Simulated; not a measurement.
# Hf3Si2: competing structures

Computed with DFT PBE, scalar-relativistic, plane waves, PAW. Settings: cutoff 420 eV, Γ-centred meshes spaced at most about 0.3 Å⁻¹, and about 0.25 Å⁻¹ or finer for metals (2π included), Gaussian smearing. No spin polarisation.

Energies over the elements count from the elements' standard structures at the same level, with no fitted energy shifts.

Temperature and zero-point effects are left out. Only the structures computed here compete, so a lower one can exist. Spin–orbit coupling, which can matter for Hf, is left out.

Invented guesses and database cells were relaxed alike, and ends that match in structure were merged. ΔE counts from the first row. Coordination counts Si atoms around Hf (those within 1.25 times the shortest such distance or 1.15 times the sum of covalent radii; a plus sign parts nearer from farther groups; the shortest distance is added where it is long for a bond; a slash parts the counts of unlike sites). The ends were matched against large subsets of the Crystallography Open Database and the Materials Project, so a missing match doesn't prove that a structure is unreported.

| # | reached from | type and space group | atoms | Å³/atom | coordination | ΔE (meV/atom) | gap on mesh (eV) | in databases |
| --- | --- | --- | --- | --- | --- | --- | --- | --- |
| 1 | a Materials Project cell | P4/mbm (No. 127) | 10 | 18.1 | Hf 4/6 | 0 | 0.00 | Materials Project |
| 2 | A-type sesquioxide type (P-3m1) | P-3m1 (No. 164) | 5 | 20.2 | Hf 3+1/6 | 416 | 0.00 | no match |
| 3 | Al3Pd2 type (P-3m1) | P-3m1 (No. 164) | 5 | 20.2 | Hf 5/6 | 454 | 0.00 | no match |
| 4 | random cell | Pm-3m (No. 221) | 5 | 22.4 | Hf 2 | 1181 | 0.00 | no match |
| 5 | random cell | P6/mmm (No. 191) | 5 | 21.3 | Hf 2/6 | 1279 | 0.00 | no match |
| 6 | Zr3Cd2 type (Pmmm), changed on relaxing | P4/mmm (No. 123) | 5 | 26.2 | Hf 2/4+8 from 3.8 Å | 2017 | 0.00 | no match |

The lowest: Space group P4/mbm (No. 127), tetragonal, a = 7.034 Å, c = 3.665 Å. Around Hf on a site of symmetry m2m lie 6 Si at 2.72–2.80 Å and 4 Hf at 3.18 Å; Hf on a site of symmetry 4/m is surrounded by 4 Si at 2.79 Å, 8 Hf at 3.18 Å and 2 Hf at 3.67 Å; around Si lie 1 Si at 2.47 Å and 8 Hf at 2.72–2.80 Å. Its energy over the elements is −0.80 eV/atom. Whether it is stable depends on the other phases of the system, which aren't compared here. Materials Project cells can be hypothetical, and an observed structure of this formula, if there is one, may be missing.

```
CELL_PARAMETERS angstrom
7.03358 0.00000 0.00000
0.00000 7.03358 0.00000
0.00000 0.00000 3.66507
ATOMIC_POSITIONS crystal
Hf 0.67343 0.82657 0.50000
Hf 0.82657 0.32657 0.50000
Hf 0.32657 0.17343 0.50000
Hf 0.17343 0.67343 0.50000
Hf 0.50000 0.50000 0.00000
Hf 0.00000 0.00000 0.00000
Si 0.62394 0.12394 0.00000
Si 0.87606 0.62394 0.00000
Si 0.12394 0.37606 0.00000
Si 0.37606 0.87606 0.00000
```

The second: Space group P-3m1 (No. 164), trigonal, a = 4.025 Å, c = 7.199 Å. Hf on a site of symmetry -3m is surrounded by 6 Si at 2.72 Å; Hf on a site of symmetry 3m is surrounded by 3 Si at 2.60 Å, 3 Hf at 3.08 Å and 1 Si at 3.19 Å; Si has 6 Hf at 2.60–2.72 Å. Counting Si atoms around Hf, the first has Hf 4/6 and the second has Hf 3+1/6. The first holds Si–Si pairs (shortest 2.47 Å); in the second the shortest Si–Si distance is 3.67 Å. Cells relaxed within their symmetry can be saddle points. Some types were kept out of the candidates beforehand, so the set may lack a known form.
